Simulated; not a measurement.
# LaOF: a short molecular-dynamics run

What does LaOF do over 20 steps of 3 fs at constant energy, with velocities drawn for 600 K? The cell is a database structure of 6 atoms, taken as it stands, without a relaxation.

All numbers below are computed with an electronic-structure code (DFT PBE, plane waves, PAW, scalar-relativistic, no spin polarisation).

## 1. The system as given

The cell holds 6 atoms (F2La2O2): a = 4.076 Å, b = 4.076 Å, c = 7.175 Å, α = 106.50°, β = 106.50°, γ = 60.00°.

As a file:

```cif
data_structure
_symmetry_space_group_name_H-M 'P 1'
_symmetry_Int_Tables_number 1
_cell_length_a 4.0758
_cell_length_b 4.0758
_cell_length_c 7.1748
_cell_angle_alpha 106.501
_cell_angle_beta 106.501
_cell_angle_gamma 60.000
_cell_volume 97.51
loop_
_atom_site_label
_atom_site_type_symbol
_atom_site_fract_x
_atom_site_fract_y
_atom_site_fract_z
_atom_site_occupancy
La1 La 0.24216 0.24216 0.72648 1
La2 La 0.75784 0.75784 0.27352 1
F1 F 0.36998 0.36998 0.10994 1
F2 F 0.63002 0.63002 0.89006 1
O1 O 0.12227 0.12227 0.36681 1
O2 O 0.87773 0.87773 0.63319 1
```

## 2. Molecular dynamics

input.yaml

```yaml
crystal:
  lattice:
    - [2.0379004, 3.52974704, 0.0]
    - [-2.0379004, 3.52974704, 0.0]
    - [0.0, -2.35316469, 6.777918]
  atoms:
    - { symbol: La, position: [0.24216, 0.24216, 0.72648] }
    - { symbol: La, position: [0.75784, 0.75784, 0.27352] }
    - { symbol: F, position: [0.36998, 0.36998, 0.10994] }
    - { symbol: F, position: [0.63002, 0.63002, 0.89006] }
    - { symbol: O, position: [0.12227, 0.12227, 0.36681] }
    - { symbol: O, position: [0.87773, 0.87773, 0.63319] }
kpoints:
  mp_grid: { grid: [4, 4, 2] }
magnetization:
  spin_polarized: false
scf:
  occupations: { method: gaussian, width: 0.1 }
hamiltonian:
  pseudopotentials: { kind: paw }
  xc: pbe
basis:
  ecutwfc: 420
md:
  timestep: 3.0
  n_steps: 20
  ensemble: nve
  temperature: 600.0
  initial_velocities: maxwell_boltzmann
  seed: 727686
```

The run is started by

```
$ dft run input.yaml --threads 2 --pin off --max-ram 2560MiB --backend cpu --events-out ev --progress --plain --runs-dir out
```

Output, cut to the lines that bear on the results:

```text
Warning: md: disabling space-group detection — thermal motion breaks the input geometry's symmetry, so no spatial operation reduces the k-mesh or symmetrises the density; time reversal is kept, so that k and −k are solved as one point where they differ and the mesh holds both, and exact [...]
Warning: RAYON_NUM_THREADS=2 ignored (pool sized by the plan → 2); use --threads N
[...]
Pseudopotentials: kind: paw
Pseudopotential: La, paw, valence charge 11, recommended cutoff 420 eV (normal), La.paw
Pseudopotential: F, paw, valence charge 7, recommended cutoff 420 eV (normal), F.paw
Pseudopotential: O, paw, valence charge 6, recommended cutoff 420 eV (normal), O.paw
Functional definition: PBE
[...]
Crystal: 6 atoms, lattice volume = 97.511 Å³
Basis set: ecut = 420 eV, 1901 PW (Γ), exchange–correlation on 60×60×96 points (8 copies of the dense FFT grid, shifted against one another)
Bands: 30, of which v1, the nominal top of the filled ones, is band 24 counted from 1 (23 counted from 0)
Symmetry: 1 space group operations
k-points: 20 of 32 (time reversal used)
[...]
SCF iter   1: F=—  HF=-15264.356270 eV  |F-HF|=—  |Δ(HF+E_count)|=         —  Δρ=1.59e-3  dr2=7.43e-4  ethr=1.77e-3  ⟨swp⟩=5.0  Hψ=2550  notcnv=0
[...]
md step     0: t =     0.00 fs  T =   600.0 K  F+E_penalty+E_count = -15264.35856038 eV  E_kin = 0.387780 eV  conserved = -15263.97078038 eV  (8 SCF iters)
[...]
md step     5: t =    15.00 fs  T =   416.9 K  F+E_penalty+E_count = -15264.23955448 eV  E_kin = 0.269473 eV  conserved = -15263.97008121 eV  (6 SCF iters)
[...]
md step     6: t =    18.00 fs  T =   356.7 K  F+E_penalty+E_count = -15264.20037735 eV  E_kin = 0.230503 eV  conserved = -15263.96987437 eV  (4 SCF iters)
[...]
SCF iter   3: F=—  HF=-15264.163224 eV  |F-HF|=—  |Δ(HF+E_count)|=   2.01e-7  Δρ=5.08e-6  dr2=6.86e-9  ethr=1.25e-11  ⟨swp⟩=5.0  Hψ=2196  notcnv=0
```

## 3. The output, continued

Output, continued, cut to the lines that bear on the results:

```text
SCF iter   4: F=-15264.163224 eV  HF=-15264.163224 eV  |F-HF|=3.07e-10  |Δ(HF+E_count)|=   3.37e-8  Δρ=9.91e-7  dr2=1.04e-9  ethr=1.25e-11  ⟨swp⟩=4.0  Hψ=2058  notcnv=0
[...]
md step     7: t =    21.00 fs  T =   299.5 K  F+E_penalty+E_count = -15264.16322403 eV  E_kin = 0.193535 eV  conserved = -15263.96968892 eV  (4 SCF iters)
[...]
md step    10: t =    30.00 fs  T =   184.2 K  F+E_penalty+E_count = -15264.08856274 eV  E_kin = 0.119028 eV  conserved = -15263.96953443 eV  (8 SCF iters)
[...]
md step    13: t =    39.00 fs  T =   159.4 K  F+E_penalty+E_count = -15264.07299000 eV  E_kin = 0.103046 eV  conserved = -15263.96994429 eV  (4 SCF iters)
[...]
md step    16: t =    48.00 fs  T =   150.6 K  F+E_penalty+E_count = -15264.06746135 eV  E_kin = 0.097339 eV  conserved = -15263.97012190 eV  (4 SCF iters)
[...]
md step    19: t =    57.00 fs  T =   121.6 K  F+E_penalty+E_count = -15264.04839739 eV  E_kin = 0.078589 eV  conserved = -15263.96980868 eV  (4 SCF iters)
[...]
md step    20: t =    60.00 fs  T =   116.2 K  F+E_penalty+E_count = -15264.04474803 eV  E_kin = 0.075071 eV  conserved = -15263.96967683 eV  (7 SCF iters)
SCF converged after 7 iterations
Free energy (F): -15264.044748 eV
[...]
E sigma→0 (E₀):  -15264.044748 eV
Fermi energy:    10.127371 eV
[...]
--- Forces (eV/Å), atoms counted from 1 ---
  atom   1  La    -0.29263722     0.03543006     0.33358027
  atom   2  La    -0.02647497    -0.38557360     0.03301244
  atom   3  F      0.02264330    -0.12321161    -0.40215872
  atom   4  F      0.64102389     0.48102214    -0.29124325
  atom   5  O      0.09599895     0.31602900    -0.13078279
  atom   6  O     -0.44051843    -0.32369093     0.45755292
[...]
--- MD trajectory: 20 steps, t = 0.0 → 60.0 fs ---
  final state: T = 116.2 K   F+E_penalty+E_count = -15264.04474803 eV   E_kin = 0.075071 eV
  conserved energy: peak-to-peak 1.279e-3 eV (2.132e-4 eV/atom) over 60.0 fs
```

Run time: 40 s. Hardware: 2 threads of Arm Neoverse V1, shared host; peak memory 0.38 GiB.

## 4. Frames and traces

One step in 2; energies are changes from step 0; msd is the mean square displacement from the start, the centre of mass held:

```
time (fs)  T (K)  potential energy change (meV/atom)  total energy change (meV/atom)  msd F (Å²)  msd O (Å²)  msd La (Å²)
      0.0    600                                 0.0                            0.00       0.000       0.000        0.000
      6.0    567                                 3.6                            0.03       0.004       0.002        0.000
     12.0    475                                13.5                            0.08       0.016       0.006        0.001
     18.0    357                                26.4                            0.15       0.034       0.011        0.001
     24.0    250                                37.9                            0.20       0.055       0.013        0.002
     30.0    184                                45.0                            0.21       0.076       0.013        0.003
     36.0    161                                47.4                            0.16       0.095       0.010        0.004
     42.0    159                                47.7                            0.12       0.109       0.006        0.005
     48.0    151                                48.5                            0.11       0.116       0.004        0.006
     54.0    131                                50.6                            0.14       0.117       0.005        0.006
     60.0    116                                52.3                            0.18       0.110       0.007        0.007
```

time (fs), T (K) and a bar:
```
      0.0        600 ##############################
      3.0        592 ##############################
      6.0        567 ############################
      9.0        527 #########################
     12.0        475 ######################
     15.0        417 ###################
     18.0        357 ###############
     21.0        299 ###########
     24.0        250 ########
     27.0        211 ######
     30.0        184 ####
     33.0        169 ###
     36.0        161 ###
     39.0        159 ###
     42.0        159 ###
     45.0        156 ##
     48.0        151 ##
     51.0        142 ##
     54.0        131 #
     57.0        122 
     60.0        116
```

## 5. Positions and forces

Positions (Å) and forces (eV/Å):

```xyz
6
Lattice="2.038 3.530 0.000 -2.038 3.530 0.000 0.000 -2.353 6.778" Properties=species:S:1:pos:R:3:forces:R:3 pbc="T T T" time_fs=6.0 T=567 dE=0.0217
La    0.014    0.001    4.913   -0.235   -0.076    0.001
La   -0.002    4.713    1.853    0.003   -0.048    0.232
F     0.017    2.340    0.785   -0.112    0.057   -0.034
F    -0.070    2.320    6.057    0.195    0.059   -0.108
O     0.009    0.013    2.490   -0.068   -0.101    0.132
O    -0.044    4.685    4.316    0.217    0.109   -0.224
6
Lattice="2.038 3.530 0.000 -2.038 3.530 0.000 0.000 -2.353 6.778" Properties=species:S:1:pos:R:3:forces:R:3 pbc="T T T" time_fs=15.0 T=417 dE=0.1190
La    0.033    0.001    4.897   -0.589   -0.187    0.302
La   -0.006    4.723    1.852    0.022   -0.133    0.253
F     0.039    2.323    0.843   -0.261    0.167   -0.154
F    -0.167    2.272    6.088    0.407    0.090   -0.128
O     0.020    0.027    2.502   -0.152   -0.228    0.133
O    -0.101    4.658    4.344    0.574    0.291   -0.405
6
Lattice="2.038 3.530 0.000 -2.038 3.530 0.000 0.000 -2.353 6.778" Properties=species:S:1:pos:R:3:forces:R:3 pbc="T T T" time_fs=24.0 T=250 dE=0.2275
La    0.048    0.001    4.882   -0.853   -0.261    0.502
La   -0.009    4.732    1.854    0.048   -0.224    0.305
F     0.049    2.312    0.895   -0.362    0.251   -0.243
F    -0.248    2.227    6.115    0.553    0.111   -0.138
O     0.024    0.031    2.520   -0.184   -0.275    0.046
O    -0.129    4.645    4.351    0.797    0.398   -0.472
6
Lattice="2.038 3.530 0.000 -2.038 3.530 0.000 0.000 -2.353 6.778" Properties=species:S:1:pos:R:3:forces:R:3 pbc="T T T" time_fs=30.0 T=184 dE=0.2700
La    0.056    0.000    4.874   -0.897   -0.252    0.551
La   -0.011    4.737    1.855    0.061   -0.279    0.346
F     0.049    2.311    0.924   -0.385    0.265   -0.292
F    -0.289    2.200    6.130    0.621    0.144   -0.148
O     0.022    0.026    2.533   -0.168   -0.244   -0.028
O    -0.127    4.647    4.344    0.768    0.366   -0.428
6
Lattice="2.038 3.530 0.000 -2.038 3.530 0.000 0.000 -2.353 6.778" Properties=species:S:1:pos:R:3:forces:R:3 pbc="T T T" time_fs=36.0 T=161 dE=0.2844
La    0.062   -0.002    4.867   -0.824   -0.193    0.531
La   -0.013    4.742    1.858    0.064   -0.323    0.371
F     0.041    2.314    0.948   -0.366    0.235   -0.335
F    -0.319    2.176    6.142    0.665    0.198   -0.166
O     0.016    0.016    2.546   -0.126   -0.163   -0.089
O    -0.109    4.657    4.327    0.586    0.247   -0.310
6
Lattice="2.038 3.530 0.000 -2.038 3.530 0.000 0.000 -2.353 6.778" Properties=species:S:1:pos:R:3:forces:R:3 pbc="T T T" time_fs=45.0 T=156 dE=0.2874
La    0.067   -0.005    4.859   -0.598   -0.072    0.425
La   -0.016    4.747    1.863    0.048   -0.366    0.334
F     0.017    2.327    0.972   -0.262    0.118   -0.384
F    -0.342    2.146    6.153    0.689    0.308   -0.209
O     0.002   -0.005    2.562   -0.032    0.029   -0.136
O    -0.060    4.680    4.291    0.156   -0.017   -0.029
6
Lattice="2.038 3.530 0.000 -2.038 3.530 0.000 0.000 -2.353 6.778" Properties=species:S:1:pos:R:3:forces:R:3 pbc="T T T" time_fs=54.0 T=131 dE=0.3038
La    0.068   -0.009    4.853   -0.387    0.012    0.336
La   -0.018    4.751    1.870    0.008   -0.384    0.179
F    -0.018    2.344    0.980   -0.097   -0.035   -0.406
F    -0.336    2.130    6.157    0.670    0.422   -0.262
O    -0.013   -0.025    2.571    0.057    0.230   -0.139
O    -0.002    4.702    4.253   -0.251   -0.244    0.292
6
Lattice="2.038 3.530 0.000 -2.038 3.530 0.000 0.000 -2.353 6.778" Properties=species:S:1:pos:R:3:forces:R:3 pbc="T T T" time_fs=60.0 T=116 dE=0.3138
La    0.068   -0.012    4.851   -0.293    0.035    0.334
La   -0.020    4.752    1.876   -0.026   -0.386    0.033
F    -0.043    2.355    0.976    0.023   -0.123   -0.402
F    -0.317    2.128    6.153    0.641    0.481   -0.291
O    -0.022   -0.032    2.573    0.096    0.316   -0.131
O     0.030    4.712    4.235   -0.441   -0.324    0.458
```

## 6. Outcome

```
                             quantity                          value
                               length               20 steps of 3 fs
     temperature, first and last step                  600 and 116 K
             temperature, second half  mean 150 K, from 116 to 184 K
        potential energy, second half    +49 meV/atom from the start
   largest change of the total energy                  0.21 meV/atom
mean square displacement, second half  F 0.105, O 0.007, La 0.005 Å²
```

**Reading.** The temperature starts at 600 K and averages 150 K in the second half, where it still falls, from 184 to 116 K. The total energy strays from its start by at most 0.21 meV/atom, 0.7 % of the mean kinetic energy, which is good for a step of 3 fs. The farthest move is 0.42 Å, against a mean nearest distance of 2.4 Å at the start: no atom has changed site so far. A run of 60 fs with 6 atoms shows the motion but fixes no equilibrium value. The k-mesh is coarse.
